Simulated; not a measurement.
TaRu: convergence with cutoff

Input of the first run (cutoff 80 eV); the others differ in this setting and in those tied to it:

File input.yaml:

```yaml
crystal:
  lattice:
    - [3.187, 0.0, 0.0]
    - [0.0, 3.187, 0.0]
    - [0.0, 0.0, 3.187]
  atoms:
    - { symbol: Ta, position: [0.5, 0.5, 0.5] }
    - { symbol: Ru, position: [0.0, 0.0, 0.0] }
kpoints:
  mp_grid: { grid: [8, 8, 8] }
scf:
  occupations: { method: fermi_dirac, width: 0.05 }
hamiltonian:
  xc: pbe
  pseudopotentials: { kind: all_electron, lapw: { basis_error: 0.001 } }
output:
  forces: true
  stress: true
  eigenvalues: true
basis:
  ecutwfc: 80
```

Potentials or basis: all-electron LAPW, scalar-relativistic.

Launch:

```console
$ dft run input.yaml --threads 1 --pin off --max-ram 3072MiB --backend cpu --events-out ev --progress --plain --runs-dir out
```

Hardware: 1 thread of Arm Neoverse V1, with other jobs on the host.

Task: The values tried are 80 eV, 110 eV, 140 eV, 180 eV, 230 eV, 290 eV, 360 eV, 450 eV, 560 eV, loosest first. From which on does the energy stay within 1 meV/atom of the tightest run that finished?

Result: From 230 eV on.

| cutoff | energy less the tightest run, at zero smearing (meV/atom) | pressure (GPa) | SCF cycles | CPU time (s) | peak memory (GiB) |
| --- | --- | --- | --- | --- | --- |
| 80 eV | 594.51 | 5.09 | 10 | 9.3 | 0.29 |
| 110 eV | 122.72 | -1.03 | 10 | 10 | 0.3 |
| 140 eV | 30.19 | -2.25 | 10 | 12 | 0.31 |
| 180 eV | 5.69 | -2.56 | 10 | 13 | 0.32 |
| 230 eV | 0.78 | -2.62 | 10 | 15 | 0.33 |
| 290 eV | 0.07 | -2.63 | 10 | 19 | 0.35 |
| 360 eV | -0.01 | -2.63 | 10 | 22 | 0.39 |
| 450 eV | 0.00 | -2.63 | 10 | 36 | 0.47 |
| 560 eV | 0.00 | -2.63 | 10 | 54 | 0.62 |

Against the tightest run, the pressure stays within 0.1 GPa from 180 eV on. The tightest run that finished is the yardstick and may itself not be fully converged.

Spin-orbit coupling is left out, which matters for the levels of Ta.
